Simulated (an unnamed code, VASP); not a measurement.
## CuO: VASP beside the unnamed code

Contents of INCAR:

```
ALGO = Normal ; EDIFF = 1E-7
ENCUT = 520 ; GGA = PE
ISIF = 2 ; ISMEAR = -1
LASPH = T ; LCHARG = F
LREAL = F ; LWAVE = F
NBANDS = 34 ; NELM = 80
PREC = Accurate ; SIGMA = 0.05
```

KPOINTS

```
k-points
0
Gamma
  7 7 7
```

Contents of POSCAR:

```
CuO
1.0
    4.1047012280      0.0000000000      0.0000000000
    0.0000000000      4.1047012280      0.0000000000
    0.0000000000      0.0000000000      3.8351008429
Cu O
3 3
Direct
    0.5000000000      0.0000000000      0.5000000000
    0.0000000000      0.5000000000      0.5000000000
    0.0000000000      0.0000000000      0.0000000000
    0.0000000000      0.0000000000      0.5000000000
    0.5000000000      0.0000000000      0.0000000000
    0.0000000000      0.5000000000      0.0000000000
```

The input input.yaml:

```yaml
crystal:
  lattice:
    - [4.104701228, 0.0, 0.0]
    - [0.0, 4.104701228, 0.0]
    - [0.0, 0.0, 3.8351008429]
  atoms:
    - { symbol: Cu, position: [0.5, 0.0, 0.5] }
    - { symbol: Cu, position: [0.0, 0.5, 0.5] }
    - { symbol: Cu, position: [0.0, 0.0, 0.0] }
    - { symbol: O, position: [0.0, 0.0, 0.5] }
    - { symbol: O, position: [0.5, 0.0, 0.0] }
    - { symbol: O, position: [0.0, 0.5, 0.0] }
hamiltonian:
  xc: pbe
  pseudopotentials: { kind: paw }
kpoints:
  mp_grid: { grid: [7, 7, 7] }
scf:
  occupations: { method: fermi_dirac, width: 0.05 }
output:
  forces: true
  stress: true
  eigenvalues: true
```

Change from the starting cell: volume scaled by 0.96.

Alike in both runs: task single point; functional PBE; k mesh 7 × 7 × 7; occupations fermi-dirac, width 0.05 eV; no spin polarisation.

|  | VASP | unnamed code |
| --- | --- | --- |
| version | VASP 6.6.1 | unnamed code |
| potentials or method | VASP PAW PBE potentials, release 64 (Cu, O) | unnamed-code PAW |
| plane-wave cutoff (eV) | 520 | 420 |
| valence electrons in the cell | 51 | 75 |

The unnamed code gave:

| Quantity | Value |
| --- | --- |
| gap on the k mesh at the Fermi level (eV) | none |
| pressure (GPa) | 8.5 |
| largest component of the traceless stress (GPa) | 2.43 |

**Question.** What did VASP give for the same quantities?

**Answer.** gap on the k mesh at the Fermi level (eV): none; pressure (GPa): 9.1; largest component of the traceless stress (GPa): 3.07.

A gap of «none» marks a metal or a gap that the smearing closes. The functional is the same, so the differences come from potentials, cutoffs and numerics. The two sets of potentials don't hold the same shells in valence.

Caveats: an odd number of electrons without spin polarisation forces a metal; a magnetic or distorted state may lie lower; the run has no spin polarisation; semilocal functionals often make such compounds metallic where correlation or magnetic order opens a gap, which also shifts bond lengths; the pressure holds a Pulay correction of +0.7 GPa for the finite cutoff (unnamed code).

Run times:

- unnamed code: 1.7 s of wall time on 2 threads of an Intel Xeon 6975P-C (Granite Rapids), started by `dft run input.yaml --threads 2 --pin off --max-ram 5120MiB --backend cpu --events-out ev --progress --plain --runs-dir out`.

Each run was timed once on a host shared with other jobs, which can slow it. A time includes anything else that the run computed. The unnamed code was a development build. These times show the scale of the cost.
